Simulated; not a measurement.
## CdO across functionals

```
CELL_PARAMETERS angstrom
0.00000 2.34815 2.34815
2.34815 0.00000 2.34815
2.34815 2.34815 0.00000
ATOMIC_POSITIONS crystal
Cd 0.00000 0.00000 0.00000
O 0.50000 0.50000 0.50000
```

Atom numbers follow the list: Cd1, O2.

The cell comes from COD entry 9006671, which wasn't checked; take it as a given geometry.

One fixed cell is solved with several functionals by all-electron LAPW, scalar-relativistically. A positive pressure means that the functional wants a larger cell.

Numerical set-up: a Γ-centred 11×11×11 k mesh, Fermi–Dirac smearing of 0.01 eV, basis error target 0.5 meV/atom, no spin polarisation.

Gaps under 0.4 eV may close at points that the mesh misses.

```tsv
setting	P (GPa)	gap over the k mesh and a high-symmetry path (eV)	lowest level at Γ above −25 eV, from the valence-band top or, without a gap, the Fermi level (eV)
PBE	6.34	none	-17.37
LDA	-5.86	none	-17.15
PBEsol	-0.54	none	-17.33
r²SCAN	0.84	0.12	-18.30
```

Timing: 4 timed runs behind this (inputs of 2 atoms) took 17 to 21 s of wall time each, on one thread (processor not recorded). The program was a development build.
